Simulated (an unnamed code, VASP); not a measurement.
## AgI in VASP and in the unnamed code

Contents of INCAR:

```
PREC = Accurate ; ENCUT = 520
EDIFF = 1E-7 ; ISMEAR = -1
SIGMA = 0.05 ; LREAL = F
LASPH = T ; NELM = 60
ALGO = Normal ; ISIF = 2
LWAVE = F ; LCHARG = F
GGA = PE ; NBANDS = 26
```

The input KPOINTS:

```
Automatic mesh
0
Gamma
  6 6 4
```

Contents of POSCAR:

```
AgI
1.0
    4.5302285268      0.0000000000      0.0000000000
    0.0000000000      4.5302285268      0.0000000000
    0.0000000000      0.0000000000      6.7328506166
I Ag
2 2
Direct
    0.5000000000      0.0000000000      0.2791832400
    0.0000000000      0.5000000000      0.7208167600
    0.5000000000      0.5000000000      0.0000000000
    0.0000000000      0.0000000000      0.0000000000
```

The input input.yaml:

```yaml
crystal:
  lattice:
    - [4.5302285268, 0.0, 0.0]
    - [0.0, 4.5302285268, 0.0]
    - [0.0, 0.0, 6.7328506166]
  atoms:
    - { symbol: I, position: [0.5, 0.0, 0.27918324] }
    - { symbol: I, position: [0.0, 0.5, 0.72081676] }
    - { symbol: Ag, position: [0.5, 0.5, 0.0] }
    - { symbol: Ag, position: [0.0, 0.0, 0.0] }
hamiltonian:
  xc: pbe
  pseudopotentials: { kind: paw }
kpoints:
  mp_grid: { grid: [6, 6, 4] }
scf:
  occupations: { method: fermi_dirac, width: 0.05 }
output:
  forces: true
  stress: true
  eigenvalues: true
```

Change from the starting cell: volume scaled by 1.04.

Alike in both runs: task single point; functional PBE; k mesh 6 × 6 × 4; occupations fermi-dirac, width 0.05 eV; no spin polarisation.

|  | VASP | unnamed code |
| --- | --- | --- |
| version | VASP 6.6.1 | unnamed code |
| potentials or method | VASP PAW PBE potentials, release 64 (I, Ag) | unnamed-code PAW |
| plane-wave cutoff (eV) | 520 | 420 |
| valence electrons in the cell | 36 | 72 |

|  | VASP | unnamed code | unnamed code less VASP |
| --- | --- | --- | --- |
| gap on the k mesh at the Fermi level (eV) | 1.49 | 1.49 | +0.004 |
| least direct gap on the mesh (eV) | 1.49 | 1.49 | +0.004 |
| pressure (GPa) | -0.6 | -0.5 | +0.04 |
| largest component of the traceless stress (GPa) | 0.13 | 0.12 | -0.009 |
| rms of the force components (eV/Å) | 0.108 | 0.105 | -0.0033 |

Atom by atom the forces differ by 0.003 eV/Å (rms over components). The two sets of potentials don't hold the same shells in valence.

Caveats: spin-orbit coupling is left out, which moves the levels of the heavy elements; this functional lacks dispersion, which binds the layers, so the pressure and a relaxed spacing across them are unreliable.

Time and hardware:

|  | VASP | unnamed code |
| --- | --- | --- |
| wall time | not given | 3.9 s |
| run on | 1 core | 2 threads |
| processor | Intel Xeon Platinum 8488C (Sapphire Rapids) | Intel Xeon at 2.7 GHz |
| launch command | `mpirun -np 1 vasp_std > vasp.out` | `dft run input.yaml --threads 2 --pin off --max-ram 5120MiB --backend cpu --events-out ev --progress --plain --runs-dir out` |

Each run was timed once on a host shared with other jobs, which can slow it. A run may also have computed things that aren't shown. The unnamed code was a development build.
